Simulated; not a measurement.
## SiS2 from LDA upwards

The starting cell is an entry of the Crystallography Open Database (1965):

```xyz
6
Lattice="-2.7100 2.7100 4.3590 2.7100 -2.7100 4.3590 2.7100 2.7100 -4.3590" Properties=species:S:1:pos:R:3 pbc="T T T"
Si    0.0000    0.0000    0.0000
Si    0.0000    2.7100    2.1795
S     1.2314    1.3550    1.0897
S    -1.3550    1.4786    3.2692
S     1.4786    1.3550    5.4487
S     4.0650    1.2314   -1.0897
```

Atoms and cell were relaxed at zero pressure with plane-wave PAW DFT (one set of PAW datasets, made under PBE, for all functionals; 420 eV, r2SCAN 500 eV; 8×8×8 Γ-centred mesh, fermi-dirac occupations of width 0.020 eV; no spin polarisation, no spin-orbit coupling, no dispersion correction), keeping the symmetry (I-42d, No. 122).

Task: Which functional gives the smallest cell, and how wide is the spread?

Result: The relaxed conventional cells:

```
functional  a (Å)  c (Å)  volume (Å³/atom)  formation energy (eV/atom)
       LDA  5.373  8.620             20.74                      -0.667
    PBEsol  5.501  8.607             21.70                      -0.655
       PBE  5.648  8.724             23.19                      -0.631
    r2SCAN  5.554  8.699             22.36                      -0.738
 the entry  5.420  8.718             21.34                           –
```

LDA gives the smallest volume and PBE the largest, 11.9 % more, the usual order, since LDA overbinds and PBE's gradient terms loosen the lattice. Against the entry's volume: LDA -2.8 %, PBEsol +1.7 %, PBE +8.7 %, r2SCAN +4.8 %; PBEsol comes nearest. The axis a stretches most from LDA to PBE (5.1 %), so it is the softest direction. The formation energies span 0.11 eV an atom, lowest under r2SCAN.

Caveats: each relaxation keeps the start's symmetry, so a distorted cell may lie lower; computed cells are at 0 K with fixed nuclei, while the entry holds thermal expansion, often some tenths of a per cent in volume and more in soft crystals; the relaxed cell lies far from the entry, by an error of the functional or of the entry; formation energies are at zero smearing against the elements' usual phases under the same functional, gases as free molecules, uncorrected.

Cost: 5 timed runs behind this (inputs of 6 atoms) took 38 to 78 s of wall time each (median 56 s), on 2 threads of Arm Neoverse V1 or Intel Xeon Platinum 8488C (Sapphire Rapids). Launch command: `dft run input.yaml --threads 2 --pin off --max-ram 5632MiB --backend cpu --events-out ev --progress --plain --runs-dir out`. The hosts were shared with other jobs. The program was a development build.
